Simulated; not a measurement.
## In2O3 (R-3c), generalised stacking fault

These are results of an electronic-structure code, DFT LDA, scalar-relativistic, plane waves, PAW, not measurements. Settings: plane waves to 420 eV, k-mesh 6×6×3 (Γ-centred), Gaussian smearing 0.05 eV. No spin polarisation. Energies are free energies at this smearing, counted from the undisturbed cell; pressure is positive in compression.

Reference structure (relaxed at this level; this form isn't the usual structure):

```
CELL_PARAMETERS angstrom
-5.46179 0.00000 0.00000
-2.73089 -4.73004 0.00000
-2.73089 -1.57668 9.58143
ATOMIC_POSITIONS crystal
In 0.32116 0.32116 0.53652
In 0.82116 0.82116 0.03652
In 0.42884 0.42884 0.21348
In 0.92884 0.92884 0.71348
In 0.17884 0.17884 0.96348
In 0.67884 0.67884 0.46348
In 0.07116 0.07116 0.28652
In 0.57116 0.57116 0.78652
O 0.57947 0.87500 0.87500
O 0.07947 0.37500 0.37500
O 0.17053 0.57947 0.87500
O 0.67053 0.07947 0.37500
O 0.87500 0.17053 0.87500
O 0.37500 0.67053 0.37500
O 0.92053 0.62500 0.62500
O 0.42053 0.12500 0.12500
O 0.32947 0.92053 0.62500
O 0.82947 0.42053 0.12500
O 0.62500 0.32947 0.62500
O 0.12500 0.82947 0.12500
```

The cut lies on the cell's a–b face, a (0 0 1) plane (indices in the standard cell, whose axes needn't be the Cartesian ones shown) of area 25.83 Å², between layers 0.70 Å apart. Vector c is tilted by f times 1·a + 1·b (length 9.460 Å) with the atoms' Cartesian places fixed: one unrelaxed fault a cell.

**Question.** Over the sampled range (0.0000 to 0.8333), is the undisturbed cell the lowest point?

**Answer.** Yes, every other sampled point lies higher.

**Question.** Does the gap on the k-mesh survive along the scan?

**Answer.** It is 1.29 eV at the start and stays between 0.20 and 1.29 eV.

The scan:

```csv
f,γ (mJ/m²)
0.0000,0
0.0833,2210
0.1667,11967
0.5000,11853
0.6667,3670
0.8333,3890
```

Cost: 6 runs of about 18 core-minutes in all, on Intel Xeon Processor @ 2.50GHz (Skylake/Cascade Lake) (shared hosts).